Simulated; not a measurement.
Runs of the program on TiPd3. Symmetry: Pm-3m, No. 221, cubic system. Conventional cell: a = 3.820 Å, b = 3.820 Å, c = 3.820 Å, α = 90.00°, β = 90.00°, γ = 90.00°. Pd (site symmetry 4/mmm) is surrounded by 8 Pd at 2.70 Å and 4 Ti at 2.70 Å. Around Ti (site symmetry m-3m) lie 12 Pd at 2.70 Å.

```csv
level,cutoff (eV),gap on the mesh (eV),pressure (GPa)
PBEsol,420,none,8.8
r2SCAN0,500,none,8.9
HSE06,420,none,(b)
LDA,420,none,2.7
r2SCAN,500,none,(a)
```

Alike in all rows: task projected density of states; potentials or basis built-in PAW; no spin polarisation; cell as given; k mesh 4 × 4 × 4; smearing fermi-dirac 0.05 eV; the mesh is coarse, so values aren't converged.

**Question.** Fill in the values left out.

**Answer.** (a) 13.3; (b) 11.8.

Caveats: all runs use coarse meshes; the PAW data sets come from PBE, with cores solved anew for the run's functional, which leaves a small shift of forces and pressure; the density of states is complete only up to the lowest level of the last band computed; the thresholds are loose for stress (some runs).

A k mesh can miss the band edges, and the runs leave out spin-orbit coupling on Pd.

A gap of «none» marks a metal or a gap under the smearing width.

Run times: 5 timed runs behind this (inputs of 4 atoms) took 1.5 to 38 s of wall time each (median 3 s), on 2 threads of Intel Xeon Platinum 8375C (Ice Lake). Launch command: `dft run input.yaml --threads 2 --pin off --max-ram 5632MiB --backend cpu --events-out ev --progress --plain --runs-dir out`. The hosts were shared with other jobs. The program was a development build.
